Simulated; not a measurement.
**Al2CdS4 — ³³S NMR of the central transition**

Cell: a Materials Project structure (computed, not necessarily an observed phase).

Space group Fd-3m:1 (No. 227); a = 10.2780 Å.

```csv
site,Wyckoff,site symmetry,x,y,z
Al,16c,.-3m,0.6250,0.6250,0.1250
Cd,8b,-43m,0.2500,0.2500,0.7500
S,32e,.3m,0.6395,0.6395,0.3605
```

One atom of each set is listed; the run and its k-mesh use a cell of 14 atoms with edges of 7.27, 7.27, 7.27 Å.

The numbers come from a DFT calculation (PBE, plane waves and PAW, scalar-relativistic, 420 eV cutoff, Γ-centred 5×5×5 k-points, Fermi–Dirac smearing 0.02 eV).

³³S has I = 3/2 and Q = -69.40 mb (Pyykkö 2018); at 9.4 T its Larmor frequency is ν₀ = 30.8 MHz. Only the quadrupole interaction is simulated: positions count from each site's isotropic chemical shift, and J coupling is left out, as are shift anisotropy and dipolar coupling, which fast spinning averages.

**Question.** Give C_Q, η, the quadrupolar product P_Q = |C_Q|(1 + η²/3)^½, the second-order isotropic shift and the breadth of the pattern (fast magic-angle spinning) for each S site.

**Answer.** 

```csv
site,first shell,C_Q (MHz),η,P_Q (MHz),δ_QIS (ppm),breadth (kHz)
S,"3 Al at 2.43 Å, 1 Cd at 2.48 Å",-2.21,0.00,2.21,-129,8.53
```

δ_QIS = −(ν_Q²/30ν₀²)[I(I+1) − 3/4](1 + η²/3) × 10⁶ ppm with ν_Q = 3|C_Q|/[2I(2I−1)]; it falls as 1/B₀² in ppm, and the breadth as 1/B₀ in kHz.

An axis of threefold or higher order runs through S, so V_zz lies along it and η is zero.

Without spin–orbit coupling (the program notes it for Cd) the gradients can shift by some per cent, and by up to a factor of two, as the program warns.

Hardware: 1 thread of Arm Neoverse V2 (aarch64; 8 cores open to the job, memory cap 2.5 GiB, no GPU), a shared host with a load of 0.5 a core. Wall time 15 s, CPU time 15 s, peak memory 0.6 GiB.
